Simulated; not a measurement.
# GaP: Ga on a P site

Method: DFT PBE, scalar-relativistic, plane waves, PAW. (420 eV cutoff, 2×2×2 k-mesh, shifted by half a step, Gaussian smearing of 0.01 eV, collinear spin in charge -1 alone)

Host crystal, relaxed:

```yaml
crystal:
  lattice:
    - [3.88110, 0.00000, 0.00000]
    - [-1.94055, 3.36113, 0.00000]
    - [0.00000, 0.00000, 6.39383]
  atoms:
    - { symbol: Ga, position: [0.66667, 0.33333, 0.49995] }
    - { symbol: Ga, position: [0.33333, 0.66667, 0.99995] }
    - { symbol: P, position: [0.66667, 0.33333, 0.87405] }
    - { symbol: P, position: [0.33333, 0.66667, 0.37405] }
```

Supercell of 36 atoms, rows in host cell vectors: 2 1 -1; -1 -2 -1; -1 1 -1. Atoms relax at the host's cell from a start displaced at random by 0.05 Å near the defect, so other minima may exist. The cell is small, so energies carry finite-size errors of tenths of an eV. The host's Kohn–Sham gap is 1.29 eV. Atoms are taken from and returned to the elements' standard states. Charged cells are corrected for image charges with the computed static dielectric tensor (mean 12.4) and aligned with the host's potential at far atoms (alignment terms reach 0.11 eV; the program doubts the alignment in some charges, where it is up to 0.11 eV). No band-filling term is added, and the Fermi level counts from the host's valence band top.

Starting moments were lost in some runs.

Defect: Ga on a P site at (0.667, 0.333, 0.874) of the host cell.

Q: What is the formation energy of the neutral defect?

A: 2.41 eV.

Q: Does the neutral defect carry a moment, and how do its surroundings relax?

A: The neutral run had no spin polarisation, so a moment wasn't tested. The nearest neighbours before are 3 Ga at 2.38 Å, 1 Ga at 2.39 Å; after relaxation the atoms near the site are 1 Ga at 2.37 Å, 2 Ga at 2.47 Å, 1 Ga at 2.54 Å; the largest move is 0.13 Å.

Q: Charges 0, -1, -2 were computed. Which is stable where in the gap?

A: Among the charges computed the stable one is 0 at the valence band top, changing to -1 at 0.59 eV, changing to -2 at 1.04 eV. In charge 0, -1 the cell has partly filled bands: a level of the defect may be part filled, the carrier may sit in the host's bands, or levels may cross between the k points, so transitions that involve it are doubtful. Levels between neighbouring charges: (0/-1) 0.59 eV, (-1/-2) 1.04 eV.

Time and hardware: 6 of the runs behind this (inputs of 4 to 36 atoms) took 5.6 s to 5.7 min of wall time each (median 79 s), on 1 to 4 threads of Arm Neoverse V1 or Arm Neoverse V2 (where recorded). For example: PBE single point, 12 s on 4 threads; PBE relaxation (3 runs), 2.2 to 5.7 min each on 4 threads. Launch command of the longest: `dft run input.yaml --threads 4 --pin off --max-ram 10240MiB --backend cpu --events-out ev --progress --plain --runs-dir out`. The times give a sense of scale, and aren't a controlled comparison. Some machines were shared, and the program was a development build.
